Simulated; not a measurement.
Y₂Hf₂O₇ (C2/m) from a database structure, relaxed with r2SCAN. Space group C2/m (No. 12), monoclinic; a = 6.885 Å, b = 9.471 Å, c = 5.536 Å, β = 99.9° in the conventional setting, 16.16 Å³ an atom. Around Y lie 6 O at 2.20–2.34 Å; around Hf lie 5 O at 1.94–2.31 Å; around O lie 1 Hf at 1.96 Å and 2 Y at 2.20–2.32 Å; around O lie 2 Hf at 2.03–2.31 Å and 2 Y at 2.34 Å; around O lie 2 Hf at 1.94 Å.

4 runs of the program on this cell differ in the functional (and in the settings that go with it). Levels are in eV from each run's valence top; v1 is the last filled band, c1 the first empty one.

Run A, mean stress +2.8 GPa (compression positive):

| point | v2 | v1 | c1 | c2 |
| --- | --- | --- | --- | --- |
| Γ | -0.27 | -0.15 | 4.45 | 5.52 |
| Y | -0.34 | -0.19 | 5.22 | 5.95 |
| M | -0.45 | 0.00 | 5.45 | 5.85 |

Run B, mean stress 0.0 GPa (compression positive):

| point | v2 | v1 | c1 | c2 |
| --- | --- | --- | --- | --- |
| Γ | -0.26 | -0.16 | 4.90 | 6.08 |
| Y | -0.35 | -0.20 | 5.75 | 6.51 |
| M | -0.47 | 0.00 | 5.99 | 6.43 |

Run C, mean stress -0.2 GPa (compression positive):

| point | v2 | v1 | c1 | c2 |
| --- | --- | --- | --- | --- |
| Γ | -0.28 | -0.15 | 5.92 | 7.22 |
| Y | -0.36 | -0.22 | 6.87 | 7.65 |
| M | -0.50 | 0.00 | 7.09 | 7.59 |

Run D, mean stress -0.2 GPa (compression positive):

| point | v2 | v1 | c1 | c2 |
| --- | --- | --- | --- | --- |
| Γ | -0.28 | -0.15 | 6.65 | 7.99 |
| Y | -0.36 | -0.22 | 7.63 | 8.42 |
| M | -0.50 | 0.00 | 7.85 | 8.36 |

Problem. Match the runs to PBE, r2SCAN, HSE06, PBE0.

Solution. A is PBE, B is r2SCAN, C is HSE06, D is PBE0. In order of the gap: PBE 4.45, r2SCAN 4.90, HSE06 5.92, PBE0 6.65 eV.

No spin polarisation and no zero-point or thermal motion.

The runs are scalar-relativistic, without spin-orbit coupling.

The stress of a hybrid is loosely converged in these runs.

The meshes of the hybrids are coarse, so their gaps aren't converged to the digits shown.

Wall time of the runs with 11 atoms in the input: r2SCAN single point, 12 s; PBE band structure, 17 s; PBE relaxation, 21 s; r2SCAN relaxation, 29 s; PBE0 single point, 78 s; HSE06 single point, 92 s. They ran on one NVIDIA H100 GPU, with 2 threads of AMD EPYC 7R13 (Zen 3). The times give a sense of scale, and aren't a controlled comparison. The hosts were shared, and the program was a development build.
